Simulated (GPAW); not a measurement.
# LiBr (Fm-3m) in GPAW: dielectric tensor with LDA

Aim: the dielectric tensor of LiBr with LDA.

All numbers are computed with GPAW 26.7.0; they aren't measurements. Logs are shortened: lines on timing, memory, paths and dates and some standing lists are left out, and cuts for length are marked. The log counts tension as positive stress, the text compression.

## 1. The structure

The structure is cubic, space group Fm-3m (No. 225). The conventional cell has a = 5.501 Å, b = 5.501 Å, c = 5.501 Å, α = 90.00°, β = 90.00°, γ = 90.00°. Br (site symmetry m-3m) has 6 Li at 2.75 Å as nearest neighbours. Around Li (site symmetry m-3m) lie 6 Br at 2.75 Å.

## 2. Dielectric tensor, LDA

Input file run.py:

```python
import numpy as np
from ase import Atoms
from ase.dft.bandgap import bandgap
from ase.io import write
from gpaw import GPAW, PW
from gpaw.response.df import DielectricFunction

atoms = Atoms(['Br', 'Li'],
              cell=[[0.0, 2.75065, 2.75065],
                    [2.75065, 0.0, 2.75065],
                    [2.75065, 2.75065, 0.0]],
              scaled_positions=[[0.5, 0.5, 0.5],
                                [0.0, 0.0, 0.0]],
              pbc=True)

calc = GPAW(mode=PW(600),
            xc='LDA',
            kpts={'size': (7, 7, 7), 'gamma': True},
            occupations={'name': 'fermi-dirac', 'width': 0.001},
            nbands=11,
            convergence={'density': 1e-06},
            maxiter=150,
            txt='gpaw.txt')
atoms.calc = calc
energy = atoms.get_potential_energy()
calc.write('gs.gpw')
write('result.traj', atoms)
print(f'Energy: {energy:.6f} eV')
print('Fermi level:', round(calc.get_fermi_level(), 4), 'eV')
print(f'Gap: {bandgap(calc)[0]:.4f} eV, direct: {bandgap(calc, direct=True)[0]:.4f} eV')

for size in [(15, 15, 15), (21, 21, 21)]:
    name = 'x'.join(str(n) for n in size)
    dense = calc.fixed_density(kpts={'size': size, 'gamma': True},
                               nbands=30, convergence={'bands': 24, 'eigenstates': 1e-7},
                               update_fermi_level=True, txt=f'dense-{name}.txt')
    dense.write(f'{name}.gpw', mode='all')
    df = DielectricFunction(f'{name}.gpw', frequencies=np.array([0.0]), hilbert=False, eta=0.001,
                            ecut=80, nbands=24, intraband=False, txt=f'df-{name}.txt')
    for xc in ['RPA', 'LR0.3', 'LR0.2']:
        for direction in ['x', 'y', 'z', [0, 1, 1], [1, 0, 1], [1, 1, 0]]:
            e0, e = df.get_macroscopic_dielectric_constant(xc=xc, direction=direction)
            print(f'{name} {xc} {direction}: {e0:.4f} without, {e:.4f} with local fields')
```

Potentials or basis: the program's PAW data sets (release 1.2.1) made for this functional, pw.

Run with:

```bash
$ OMP_NUM_THREADS=1 python run.py
```

gpaw.txt:

```text
__  _  _
 | _ |_)|_||  |
 |__||  | ||/\| - 26.7.0

Input parameters:
  mode=PW(ecut=600.0),
  convergence={'density': 1e-06},
  kpts=MonkhorstPack(size=(7, 7, 7), gamma=True),
  maxiter=150,
  nbands=11,
  occupations=Occupations(name='fermi-dirac', width=0.001),
  xc=XC(name='LDA')

Diagonalizing LCAO Hamiltonian
Converting LCAO to pw mode

                Br

       Li

Atoms  # Å, Bohr magnetons
|   | symbol |        x |        y |        z |    initial magnetic moments |
|---|--------|----------|----------|----------|-----------------------------|
| 0 |     Br | 2.750650 | 2.750650 | 2.750650 | ( 0.0000,  0.0000,  0.0000) |
| 1 |     Li | 0.000000 | 0.000000 | 0.000000 | ( 0.0000,  0.0000,  0.0000) |

Unit cell  # Å
| periodic |        x |        y |        z |  lengths |    angles |
|----------|----------|----------|----------|----------|-----------|
|      yes | 0.000000 | 2.750650 | 2.750650 | 3.890007 | 60.000000 |
|      yes | 2.750650 | 0.000000 | 2.750650 | 3.890007 | 60.000000 |
|      yes | 2.750650 | 2.750650 | 0.000000 | 3.890007 | 60.000000 |

Number of symmetries: 48
Symmetry operations  # r_c * U_cc + t_c -> r_c
|    | kind |            matrix            |
|----|------|------------------------------|
|  0 |  σ   |  1, 0, 0,  1, 0,-1,  1,-1, 0 |
|  1 |  C2  |  1, 0, 0,  1,-1, 0,  1, 0,-1 |
|  2 |  E   |  1, 0, 0,  0, 1, 0,  0, 0, 1 |
|  3 |  σ   |  1, 0, 0,  0, 0, 1,  0, 1, 0 |
|  4 |  C4  |  1, 0,-1,  1, 0, 0,  1,-1, 0 |
|  5 |  S6  |  1, 0,-1,  1,-1, 0,  1, 0, 0 |
|  6 |  σ   |  1, 0,-1,  0, 1,-1,  0, 0,-1 |
|  7 |  C3  |  1, 0,-1,  0, 0,-1,  0, 1,-1 |
|  8 |  S6  |  1,-1, 0,  1, 0, 0,  1, 0,-1 |
|  9 |  C4  |  1,-1, 0,  1, 0,-1,  1, 0, 0 |
| 10 |  C3  |  1,-1, 0,  0,-1, 1,  0,-1, 0 |
| 11 |  σ   |  1,-1, 0,  0,-1, 0,  0,-1, 1 |
| 12 |  σ   |  0, 1, 0,  1, 0, 0,  0, 0, 1 |
| 13 |  C4  |  0, 1, 0,  0, 1,-1, -1, 1, 0 |
| 14 |  C3  |  0, 1, 0,  0, 0, 1,  1, 0, 0 |
| 15 |  S6  |  0, 1, 0, -1, 1, 0,  0, 1,-1 |
| 16 |  C2  |  0, 1,-1,  1, 0,-1,  0, 0,-1 |
| 17 |  σ   |  0, 1,-1,  0, 1, 0, -1, 1, 0 |
| 18 |  S4  |  0, 1,-1,  0, 0,-1,  1, 0,-1 |
| 19 |  C4  |  0, 1,-1, -1, 1, 0,  0, 1, 0 |
| 20 |  C3  |  0, 0, 1,  1, 0, 0,  0, 1, 0 |
| 21 |  σ   |  0, 0, 1,  0, 1, 0,  1, 0, 0 |
| 22 |  S6  |  0, 0, 1,  0,-1, 1, -1, 0, 1 |
| 23 |  C4  |  0, 0, 1, -1, 0, 1,  0,-1, 1 |
| 24 |  S4  |  0, 0,-1,  1, 0,-1,  0, 1,-1 |
| 25 |  C3  |  0, 0,-1,  0, 1,-1,  1, 0,-1 |
| 26 |  C2  |  0, 0,-1,  0,-1, 0, -1, 0, 0 |
| 27 |  S6  |  0, 0,-1, -1, 0, 0,  0,-1, 0 |
| 28 |  S4  |  0,-1, 1,  1,-1, 0,  0,-1, 0 |
| 29 |  C4  |  0,-1, 1,  0, 0, 1, -1, 0, 1 |
| 30 |  C2  |  0,-1, 1,  0,-1, 0,  1,-1, 0 |
| 31 |  σ   |  0,-1, 1, -1, 0, 1,  0, 0, 1 |
| 32 |  C3  |  0,-1, 0,  1,-1, 0,  0,-1, 1 |
| 33 |  S6  |  0,-1, 0,  0, 0,-1, -1, 0, 0 |
| 34 |  S4  |  0,-1, 0,  0,-1, 1,  1,-1, 0 |
| 35 |  C2  |  0,-1, 0, -1, 0, 0,  0, 0,-1 |
| 36 |  C2  | -1, 1, 0,  0, 1, 0,  0, 1,-1 |
| 37 |  S6  | -1, 1, 0,  0, 1,-1,  0, 1, 0 |
| 38 |  S4  | -1, 1, 0, -1, 0, 1, -1, 0, 0 |
| 39 |  C3  | -1, 1, 0, -1, 0, 0, -1, 0, 1 |
| 40 |  S6  | -1, 0, 1,  0, 0, 1,  0,-1, 1 |
| 41 |  C2  | -1, 0, 1,  0,-1, 1,  0, 0, 1 |
| 42 |  C3  | -1, 0, 1, -1, 1, 0, -1, 0, 0 |
| 43 |  S4  | -1, 0, 1, -1, 0, 0, -1, 1, 0 |
| 44 |  C2  | -1, 0, 0,  0, 0,-1,  0,-1, 0 |
| 45 |  i   | -1, 0, 0,  0,-1, 0,  0, 0,-1 |
| 46 |  σ   | -1, 0, 0, -1, 1, 0, -1, 0, 1 |
| 47 |  C2  | -1, 0, 0, -1, 0, 1, -1, 1, 0 |

BZ-sampling:
  Number of BZ points: 343
  Number of IBZ points: 20

  Monkhorst-Pack size: [7, 7, 7]
  Monkhorst-Pack shift: [0, 0, 0]

K-points  # in reciprocal-cell coordinates
|     |                                coordinates |     weight |
|-----|--------------------------------------------|------------|
|   0 | (  0.00000000,   0.00000000,   0.00000000) | 0.00291545 |
|   1 | (  0.14285714,   0.14285714,   0.00000000) | 0.01749271 |
|   2 | (  0.14285714,   0.14285714,   0.14285714) | 0.02332362 |
|   3 | (  0.28571429,   0.14285714,   0.14285714) | 0.03498542 |
|   4 | (  0.28571429,   0.28571429,   0.00000000) | 0.01749271 |
|   5 | (  0.28571429,   0.28571429,   0.14285714) | 0.06997085 |
|   6 | (  0.28571429,   0.28571429,   0.28571429) | 0.02332362 |
|   7 | (  0.42857143,  -0.28571429,  -0.28571429) | 0.03498542 |
|   8 | (  0.42857143,   0.28571429,  -0.42857143) | 0.13994169 |
|   9 | (  0.42857143,   0.28571429,  -0.28571429) | 0.06997085 |
| ... |                                            |            |
|  19 | (  0.42857143,   0.42857143,   0.42857143) | 0.02332362 |

Plane wave coefficients: 1411
Cutoff: 600.0 eV

Spin-components: 1 (collinear spins)
Bands:           11
Projectors:      8
Spin-degeneracy: 2
Datatype:        complex128

Parallelization:
  kpt:    1
  domain: 1
  band:   1

Density:
  Valence electrons: 8.0
  Components: 1
  Grid points: [24 24 24]
  Charge: 0.0  # |e|

Potential:
  Grid points: [24 24 24]

species:
  Br:
    name:    Bromine
    Z:       35.0
    valence: 7
    core:    28
    charge:  0.0  # [|e|]
    compensation charges:
      type: gauss
      rc: 0.35  # [Å]
      lmax: 2
    cutoffs:
      filter: 1.98  # [Å]
      core: 2.38  # [Å]
    projectors
    | kind |    occ | energy [eV] | rcut [Å] |
    |------|--------|-------------|----------|
    |   4s |  2.000 |     -20.306 |    1.111 |
    |   4p |  5.000 |      -8.003 |    1.111 |
    |    s |        |       6.906 |    1.111 |
    |    p |        |      19.208 |    1.111 |
    |    d |        |       0.000 |    1.111 |

    Using partial waves for Br as LCAO basis

  Li:
    name:    Lithium
    Z:       3.0
    valence: 1
    core:    2
    charge:  0.0  # [|e|]
    compensation charges:
      type: gauss
      rc: 0.33  # [Å]
      lmax: 2
    cutoffs:
      filter: 1.91  # [Å]
      core: 2.55  # [Å]
    projectors
    | kind |    occ | energy [eV] | rcut [Å] |
    |------|--------|-------------|----------|
    |   2s |  1.000 |      -2.874 |    1.058 |
    |   2p |  0.000 |      -1.126 |    1.058 |
    |    s |        |      24.338 |    1.058 |

    Using partial waves for Li as LCAO basis

Reference energy: -71012.153184  # eV

eigensolver:
  PPCG
  Converge bands: occupied
  niter=2

density mixing:
  MSR1-Mixer
  Pratt-step length: 0.05
  Maximum mixing coefficient: 0.75
  Old densities: 10
  SVD Regularization: 0.005
  Good broyden scale: 1.0
  Trust region scale: 1.0
  Backstep threshold: 4.0
  History deletion threshold: 6.0
  Fourier metric: weight=20.0, sigma=0.015

occupation numbers:
  Fermi-Dirac:
    width: 0.0010  # eV

poisson solver:
  ecut: 4800.0  # eV

xc functional:
  name: None

convergence criteria:
- Maximum integral of absolute [dens]ity change: 1e-06 electrons / valence electron
- Maximum [total energy] change in last 3 cyles: 0.0005 eV / valence electron
- Maximum integral of absolute [eigenst]ate change: 4e-08 eV^2 / valence electron
maximum number of iterations: 150

SCF iterations
|iter     | |      energy | eigst |  dens |
|---------|-|-------------|-------|-------|
|iter:   1| |   -7.301419 | -1.14 |       |
|iter:   2| |   -7.301384 | -3.46 | -1.37 |
|iter:   3| |   -7.300847c| -3.93 | -1.39 |
|iter:   4| |   -7.301196c| -5.31 | -1.95 |
|iter:   5| |   -7.301206c| -6.55 | -2.87 |
|iter:   6| |   -7.301208c| -7.55c| -3.30 |
|iter:   7| |   -7.301208c| -8.28c| -4.75 |
|iter:   8| |   -7.301208c| -9.31c| -5.22 |
|iter:   9| |   -7.301208c|-10.72c| -6.51c|

Converged in 9 steps
Energy contributions relative to reference atoms: (reference = -71012.153184)

Energy contributions:
  Kinetic:           7.764377
  Coulomb:          -8.208233
  Zero:             -0.010149
  External:          0.000000
  Xc:               -6.847203
  Entropy:          -0.000000
  Spinorbit:         0.000000
  ----------------------------
  Free energy:      -7.301208
  Extrapolated:     -7.301208

dipole moment: (-3.189776, -3.189776, -3.189776)  # |e|*Ang

Fermi level: 2.833
Eigenvalues  # (at kpt = [0.000, 0.000, 0.000])
| band index |      eig [eV] | occ [0-2] |
|------------|---------------|-----------|
|          0 |       -12.893 |     2.000 |
|          1 |         0.596 |     2.000 |
|          2 |         0.596 |     2.000 |
|          3 |         0.596 |     2.000 |
|          4 |         5.244 |     0.000 |
|          5 |        11.009 |     0.000 |
|          6 |        11.009 |     0.000 |
|          7 |        11.009 |     0.000 |
|          8 |        12.596 |     0.000 |
|          9 |        12.596 |     0.000 |
|         10 |        12.596 |     0.000 |

Gap: 4.648 eV
Transition (v -> c):
  (s=0, k=0, n=3, [0.00, 0.00, 0.00]) -> (s=0, k=0, n=4, [0.00, 0.00, 0.00])
No difference between direct/indirect transitions
# Writing to gs.gpw (mode='')
```

It took 3.2 min on 1 thread of Intel Xeon 6975P-C (Granite Rapids), shared host; peak memory 0.62 GiB.

What came out:

```yaml
Free_energy: -7.3012 eV
Band_gap_on_the_k_mesh: 4.65 eV, direct
Electronic_dielectric_tensor_diagonal: 3.25
```

Electronic dielectric tensor:
```
3.25 0.00 0.00
0.00 3.25 0.00
0.00 0.00 3.25
```

Caveat: the long-wavelength limit can be off by a per cent or two; an odd mesh through Γ misses points on the zone boundary, where band edges often lie.
